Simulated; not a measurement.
# InTe (Fm-3m): notebook

The runs below take InTe through single point, with RPBE, LDA, PBE+D4.

Everything below comes from runs of the program. Logs are shortened: lines on timing, memory, paths and dates and some standing lists are left out, and cuts for length are marked.

### Step 1. Starting point

Symmetry: Fm-3m, No. 225, cubic system. The conventional cell has a = 6.160 Å, b = 6.160 Å, c = 6.160 Å, α = 90.00°, β = 90.00°, γ = 90.00°. Te (site symmetry m-3m) is surrounded by 6 In at 3.08 Å. In (site symmetry m-3m) is surrounded by 6 Te at 3.08 Å.

### Step 2. Single point, RPBE

Contents of input.yaml:

```yaml
crystal:
  lattice:
    - [0.0, 3.08, 3.08]
    - [3.08, 0.0, 3.08]
    - [3.08, 3.08, 0.0]
  atoms:
    - { symbol: Te, position: [0.5, 0.5, 0.5] }
    - { symbol: In, position: [0.0, 0.0, 0.0] }
hamiltonian:
  xc: rpbe
  pseudopotentials: { kind: paw }
kpoints:
  mp_grid: { grid: [8, 8, 8] }
scf:
  occupations: { method: gaussian, width: 0.1 }
output:
  forces: true
  stress: true
  eigenvalues: true
```

Potentials or basis: built-in PAW.

Run with:

```console
dft run input.yaml --threads 2 --pin off --max-ram 5632MiB --backend cpu --events-out ev --progress --plain --runs-dir out
```

What it wrote:

```text
Warning: RAYON_NUM_THREADS=2 ignored (pool sized by the plan → 2); use --threads N
Engine: dft, x86_64-unknown-linux-gnu
Pseudopotentials: kind: paw
Pseudopotential: Te, paw, valence charge 16, recommended cutoff 420 eV (normal), Te.paw
Pseudopotential: In, paw, valence charge 13, recommended cutoff 420 eV (normal), In.paw
Functional definition: RPBE
  parameter kappa = 0.804
  parameter beta = 0.06672455060314922
  exchange = rpbe_x(kappa = kappa, mu = beta*pi^2/3)
  correlation = pbe_c(beta = beta)
Crystal: 2 atoms, lattice volume = 58.436 Å³
Basis set: ecut = 420 eV, 1139 PW (Γ), exchange–correlation on 60×60×60 points (8 copies of the dense FFT grid, shifted against one another)
Bands: 19, of which v1, the nominal top of the filled ones, is band 15 counted from 1 (14 counted from 0)
Symmetry: 48 space group operations
Space group: Fm-3m (ITA 225), of the structure as read, at distance tolerance 3.9e-5 Å
k-points: 29 of 512
Non-local potential: Te, projectors of the file, l = 0: 2, l = 1: 2, l = 2: 2, l = 3: 2
Non-local potential: In, projectors of the file, l = 0: 2, l = 1: 2, l = 2: 2, l = 3: 2
PAW form: soft (Blöchl's): semilocal exchange-correlation on the pseudo side does not see the compensation charge
PAW frozen core: Te, regenerated for the run's functional, and the local potential with it (the file was generated under x = pbe(κ = 0.804, μ = 0.2195149727645171), c = pbe(β = 0.06672455060314922))
PAW frozen core: In, regenerated for the run's functional, and the local potential with it (the file was generated under x = pbe(κ = 0.804, μ = 0.2195149727645171), c = pbe(β = 0.06672455060314922))
PAW one-centre angular grid: Te, 590 points (default); XC on 64 Gauss nodes
PAW one-centre angular grid: In, 590 points (default); XC on 64 Gauss nodes
Initial density: superposition of atomic densities (neutral atoms: chi_scale 0, normalization atom), corrected by the library's trained network
Initial wavefunctions: pseudopotential atomic-orbital guess
Functional: x = rpbe, c = pbe(β = 0.06672455060314922)
SCF iter   1: F=—  HF=-12595.594959 eV  |F-HF|=—  |Δ(HF+E_count)|=         —  Δρ=2.79e-3  dr2=2.29e-3  ethr=1.77e-3  ⟨swp⟩=6.0  Hψ=2821  notcnv=0
preconditioner: auto → Kerker (q_TF=auto, 2.428 Å⁻¹)  [metal: Δε(μ)=0.101 eV  Ē_g=14.458 eV  σ=0.100 eV  W_gap=0.49  n_scr=14 (ndim 8)  ℏωp=21.2 eV  f_vac=0.009  D(μ)=1.48/eV (n_scr^D=14)]
SCF iter   2: F=—  HF=-12595.593174 eV  |F-HF|=—  |Δ(HF+E_count)|=   1.79e-3  Δρ=9.89e-4  dr2=3.10e-4  ethr=7.89e-6  ⟨swp⟩=2.9  Hψ=1311  notcnv=0
SCF iter   3: F=—  HF=-12595.593289 eV  |F-HF|=—  |Δ(HF+E_count)|=   1.15e-4  Δρ=4.61e-4  dr2=8.55e-5  ethr=1.07e-6  ⟨swp⟩=1.2  Hψ=551  notcnv=0
SCF iter   4: F=—  HF=-12595.593330 eV  |F-HF|=—  |Δ(HF+E_count)|=   4.07e-5  Δρ=8.76e-5  dr2=6.68e-6  ethr=2.95e-7  ⟨swp⟩=2.1  Hψ=678  notcnv=0
SCF iter   5: F=—  HF=-12595.593331 eV  |F-HF|=—  |Δ(HF+E_count)|=   5.83e-7  Δρ=1.82e-5  dr2=3.10e-7  ethr=2.30e-8  ⟨swp⟩=2.1  Hψ=814  notcnv=0
SCF iter   6: F=-12595.593331 eV  HF=-12595.593331 eV  |F-HF|=7.35e-8  |Δ(HF+E_count)|=   3.21e-7  Δρ=7.42e-6  dr2=4.30e-8  ethr=3.45e-10  ⟨swp⟩=6.8  Hψ=2683  notcnv=0
SCF 1 converged in 6 iterations: F = -12595.593331 eV  dr2 = 4.30e-8
SCF converged after 6 iterations
Free energy (F): -12595.593331 eV
Harris-Foulkes:  -12595.593331 eV  (|F-HF|=7.35e-8)
Internal energy: -12595.585953 eV  (E = F + TS)
E sigma→0 (E₀):  -12595.589642 eV
Entropy (-TS):   -0.007378 eV (-3.689 meV/atom)
Fermi energy:    10.159449 eV
--- Per-component energies (eV) ---
  E_band       = -274.022962
  E_kinetic    = 422.431108
  E_local      = -2316.968367  (includes V_loc(G=0)·N_el)
  E_nonlocal   = 55.505929
  E_hartree    = 1224.373797
  E_xc         = -340.796629
  E_vxc        = -203.501554  (∫ρ·V_xc dr)
  E_paw        = -8832.819099  (= ΣΔE_a)
  E_vpaw       = -680.240591  (= ΣTr[D̂ρ^β])
  E_aug_tail   = -0.000134  (compensation charges beyond the density's cutoff)
  E_ewald      = -2807.340929
  E_core_change = 0.028372  (= ΣΔE_core)
  E_smearing   = -0.007378  (= −TS)
  E_closure    = 0.000000  (closes the sum)
  Σ components = -12595.593331   (vs F -12595.593331, Δ=0.00e0)
--- Forces (eV/Å), atoms counted from 1 ---
  atom   1  Te     0.00000000    -0.00000000     0.00000000
  atom   2  In    -0.00000000     0.00000000     0.00000000
  max |Σ_I F_I| component: 2.18e-29 eV/Å
--- Stress (GPa, compression-positive) ---
        4.663378      -0.000000      -0.000000
       -0.000000       4.663378       0.000000
        0.000000      -0.000000       4.663378
  P = ⅓ Tr σ = 4.6634 GPa (46.634 kbar)
--- Band table (eV; the first three rows and the last of 29) ---
  k-point 0: bands = ["-27.0351", "-27.0351", "-27.0328", "-27.0328", "-27.0328", "-4.7430", "-4.7430", "-4.7235", "-4.7235", "-4.7235", "-2.5823", "7.8973", "8.3802", "8.3802", "8.3802", "15.3980", "15.3980", "15.3980", "15.5888"]
  k-point 1: bands = ["-27.0351", "-27.0351", "-27.0328", "-27.0327", "-27.0327", "-4.7473", "-4.7473", "-4.7235", "-4.7201", "-4.7201", "-2.4533", "6.4284", "8.3998", "8.3998", "9.6656", "14.3460", "14.4699", "14.4699", "15.7457"]
  k-point 2: bands = ["-27.0350", "-27.0350", "-27.0326", "-27.0323", "-27.0323", "-4.7590", "-4.7590", "-4.7239", "-4.7106", "-4.7106", "-2.0974", "4.8261", "8.4669", "8.4669", "10.6676", "13.2377", "13.2377", "13.2518", "16.1253"]
  k-point 28: bands = ["-27.0354", "-27.0345", "-27.0322", "-27.0322", "-27.0311", "-4.8807", "-4.7524", "-4.7135", "-4.7135", "-4.6819", "-0.8097", "4.5629", "5.5878", "5.5878", "10.3663", "12.6529", "15.3750", "15.3750", "18.2269"]
```

Wall time 0.86 s (2 threads of Intel Xeon Platinum 8488C (Sapphire Rapids), shared host); peak memory 0.4 GiB.

Results:

- Free energy: -12595.5933 eV
- Pressure: 4.7 GPa
- Band gap on the k mesh: none (metal or under the smearing width)

Levels at points of the mesh, in eV from the Fermi level:
```
             k point  band 11  band 12  band 13  band 14  band 15  band 16  band 17  band 18
  (0.00, 0.00, 0.00)   -12.74    -2.26    -1.78    -1.78    -1.78     5.24     5.24     5.24
 (0.00, 0.00, -0.50)   -11.57    -7.10    -1.53    -1.53     1.06     1.85     1.85     2.04
(0.00, -0.50, -0.50)   -10.95    -5.39    -4.08    -3.42    -3.42     2.67     6.83     6.83
```

Caveat: the PAW data sets come from PBE, with cores solved anew for the run's functional, which leaves a small shift of forces and pressure.

### Step 3. Single point, LDA

Edit input.yaml of step 2 so:

```diff
@@ -9,3 +9,3 @@
 hamiltonian:
-  xc: rpbe
+  xc: lda
   pseudopotentials: { kind: paw }
```

Potentials or basis: built-in PAW.

Run with:

```console
dft run input.yaml --threads 2 --pin off --max-ram 5632MiB --backend cpu --events-out ev --progress --plain --runs-dir out
```

What it wrote:

```text
Warning: RAYON_NUM_THREADS=2 ignored (pool sized by the plan → 2); use --threads N
[... 4 set-up lines as earlier in the session ...]
Functional definition: SPW92
  exchange = slater_x
  correlation = pw_c
Crystal: 2 atoms, lattice volume = 58.436 Å³
Basis set: ecut = 420 eV, 1139 PW (Γ)
Bands: 19, of which v1, the nominal top of the filled ones, is band 15 counted from 1 (14 counted from 0)
[... 1 set-up line as earlier in the session ...]
[... 33 lines left out ...]
  E_hartree    = 1221.873812
  E_xc         = -337.963052
  E_vxc        = -206.586615  (∫ρ·V_xc dr)
  E_paw        = -8523.916703  (= ΣΔE_a)
  E_vpaw       = -683.379076  (= ΣTr[D̂ρ^β])
  E_aug_tail   = -0.000153  (compensation charges beyond the density's cutoff)
  E_ewald      = -2807.340929
  E_core_change = 0.963198  (= ΣΔE_core)
  E_smearing   = -0.006907  (= −TS)
  E_closure    = 0.000000  (closes the sum)
  Σ components = -12284.928011   (vs F -12284.928011, Δ=0.00e0)
--- Forces (eV/Å), atoms counted from 1 ---
  atom   1  Te     0.00000000    -0.00000000    -0.00000000
  atom   2  In     0.00000000    -0.00000000     0.00000000
  max |Σ_I F_I| component: 3.53e-29 eV/Å
--- Stress (GPa, compression-positive) ---
       -1.315057      -0.000000      -0.000000
       -0.000000      -1.315057       0.000000
        0.000000       0.000000      -1.315057
  P = ⅓ Tr σ = -1.3151 GPa (-13.151 kbar)
--- Band table (eV; the first three rows and the last of 29) ---
  k-point 0: bands = ["-27.3569", "-27.3569", "-27.3523", "-27.3523", "-27.3523", "-5.0539", "-5.0539", "-5.0286", "-5.0286", "-5.0286", "-3.1091", "7.1572", "7.9512", "7.9512", "7.9512", "14.7936", "14.7936", "14.7936", "15.1957"]
  k-point 1: bands = ["-27.3568", "-27.3568", "-27.3522", "-27.3521", "-27.3521", "-5.0582", "-5.0582", "-5.0286", "-5.0251", "-5.0251", "-2.9809", "5.8388", "7.9733", "7.9733", "9.0870", "13.7911", "13.9277", "13.9277", "15.2223"]
  k-point 2: bands = ["-27.3567", "-27.3567", "-27.3520", "-27.3518", "-27.3518", "-5.0701", "-5.0701", "-5.0292", "-5.0154", "-5.0154", "-2.6272", "4.2715", "8.0470", "8.0470", "10.0633", "12.6661", "12.7171", "12.7171", "15.5766"]
  k-point 28: bands = ["-27.3571", "-27.3562", "-27.3516", "-27.3516", "-27.3505", "-5.2029", "-5.0636", "-5.0184", "-5.0184", "-4.9853", "-1.3420", "3.9978", "5.1411", "5.1411", "9.8644", "12.0856", "14.8847", "14.8847", "17.6210"]
```

Run time: 0.81 s. Hardware: 2 threads of Intel Xeon Platinum 8488C (Sapphire Rapids), shared host; peak memory 0.39 GiB.

What came out:

```yaml
Free_energy: -12284.9280 eV
Pressure: -1.3 GPa
Band_gap_on_the_k_mesh: none (metal or under the smearing width)
```

Caveat: the PAW data sets come from PBE, with cores solved anew for the run's functional, which leaves a small shift of forces and pressure. Spin-orbit coupling is left out, which matters for the levels of Te.

### Step 4. Single point, PBE+D4

Edit input.yaml of step 3 so:

```diff
@@ -9,4 +9,5 @@
 hamiltonian:
-  xc: lda
+  xc: pbe
   pseudopotentials: { kind: paw }
+  dispersion: d4
 kpoints:
```

Run with:

```console
dft run input.yaml --threads 2 --pin off --max-ram 5632MiB --backend cpu --events-out ev --progress --plain --runs-dir out
```

Wall time 0.87 s (2 threads of Intel Xeon Platinum 8488C (Sapphire Rapids), shared host); peak memory 0.4 GiB.

The run converged. Its results:

```
Free energy            : -12579.2126 eV
Pressure               : 0.7 GPa
Band gap on the k mesh : none (metal or under the smearing width)
```

Levels at points of the mesh, in eV from the Fermi level:
| k point | band 12 | band 13 | band 14 | band 15 | band 16 | band 17 |
| --- | --- | --- | --- | --- | --- | --- |
| (0.00, 0.00, 0.00) | -2.32 | -1.74 | -1.74 | -1.74 | 5.21 | 5.21 |
| (0.00, 0.00, -0.50) | -7.10 | -1.49 | -1.49 | 1.03 | 1.85 | 1.85 |
| (0.00, -0.50, -0.50) | -5.37 | -4.11 | -3.39 | -3.39 | 2.66 | 6.80 |

Caveat: pairwise dispersion overbinds metals, which lowers pressure and volume. The run has no spin-orbit coupling, so splittings on Te are missing.

### Step 5. The runs side by side

```tsv
level	gap on the mesh (eV)	pressure (GPa)
RPBE	none	4.7
LDA	none	-1.3
PBE+D4	none	0.7
```

Alike in all rows: task single point; potentials or basis built-in PAW; no spin polarisation; cell as given; k mesh 8 × 8 × 8; cutoff (eV) 420; smearing gaussian 0.1 eV.

Every run on the cell as given and a fine mesh finds a metal. The pressure there spans -1.3 GPa (LDA) to 4.7 GPa (RPBE); a positive pressure means that this level wants a larger cell, a negative one a smaller.

Caveats: the PAW data sets come from PBE, with cores solved anew for the run's functional, which leaves a small shift of forces and pressure (some runs); pairwise dispersion overbinds metals, which lowers pressure and volume (some runs).

Absolute energies hang on the potentials; compare differences alone.
